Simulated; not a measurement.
The calculation used DFT PBE, scalar-relativistic, plane waves, PAW. Settings: cutoff 420 eV, Γ-centred meshes spaced at most about 0.3 Å⁻¹, and about 0.25 Å⁻¹ or finer for metals (2π included), Gaussian smearing. No spin polarisation.

Each guess is relaxed in cell and atoms at zero pressure, on a coarse mesh first where it starts far from rest and then on a converged one. The steps can't lower the symmetry of the start, but it can rise. Energies are static (0 K, no zero-point motion).

Two unrelaxed guesses for TePtSe:

A.

```xyz
3
Lattice="4.2988 0.0000 0.0000 0.0000 3.5228 0.0000 -0.8976 0.0000 5.4336" Properties=species:S:1:pos:R:3 pbc="T T T"
Te    1.7006    0.0000    2.7168
Pt    0.0000    0.0000    0.0000
Se    2.1494    0.0000    0.0000
```

B.

```xyz
3
Lattice="4.1709 0.0000 0.0000 -2.0854 3.6121 0.0000 0.0000 0.0000 4.2460" Properties=species:S:1:pos:R:3 pbc="T T T"
Te    0.0000    0.0000    0.0000
Pt    0.0000    2.4081    0.0000
Se    2.0855    1.2040    2.1230
```

Task: Where do they end, and which end is lower?

Result: A ends lower, by 286 meV/atom. A: P2/m at 27.4 Å³/atom → P2/m at 25.6 Å³/atom; B: P-6m2 at 21.3 Å³/atom → P-6m2 at 23.5 Å³/atom. Counting Se or Te atoms around Pt (for each partner element, those within 1.25 times its shortest distance or 1.15 times the sum of covalent radii, where it is the nearest in units of that sum or under 1.3; a plus sign parts groups by distance over the sum of covalent radii), the end of A has Pt 4 and the end of B has Pt 3+6. The end of A holds Te–Te chains (shortest 2.91 Å); in the end of B the shortest Te–Te distance is 4.00 Å. End of A. Conventional cell: a = 5.077 Å, b = 2.906 Å, c = 5.483 Å, β = 108.0°. Te has 2 Pt at 2.74 Å, 2 Te at 2.91 Å and 2 Se at 3.11 Å; around Pt lie 2 Se at 2.54 Å, 2 Te at 2.74 Å and 2 Pt at 2.91 Å; Se is surrounded by 2 Pt at 2.54 Å, 2 Se at 2.91 Å and 2 Te at 3.11 Å. End of B. Conventional cell: a = 4.513 Å, c = 3.999 Å. Around Te lie 3 Pt at 2.61 Å and 6 Se at 3.28 Å; Pt is surrounded by 3 Te at 2.61 Å and 6 Se at 3.28 Å; Se has 6 Te at 3.28 Å and 6 Pt at 3.28 Å.

Ends held by symmetry can be saddle points. Neither end is the lowest form computed: that has space group P3m1 (No. 156), is reached from a Materials Project cell and lies 0.49 eV/atom below the better end. Even the lowest of the cells shown lies +0.12 eV/atom against the elements. Weakly bound directions are ill-defined at this level, which has no dispersion term (P-6m2), and this can change margins and order among such cells. These runs have no spin–orbit coupling, which can matter for Pt and Te. Some types were kept out of the candidates beforehand, so the set may lack a known form.
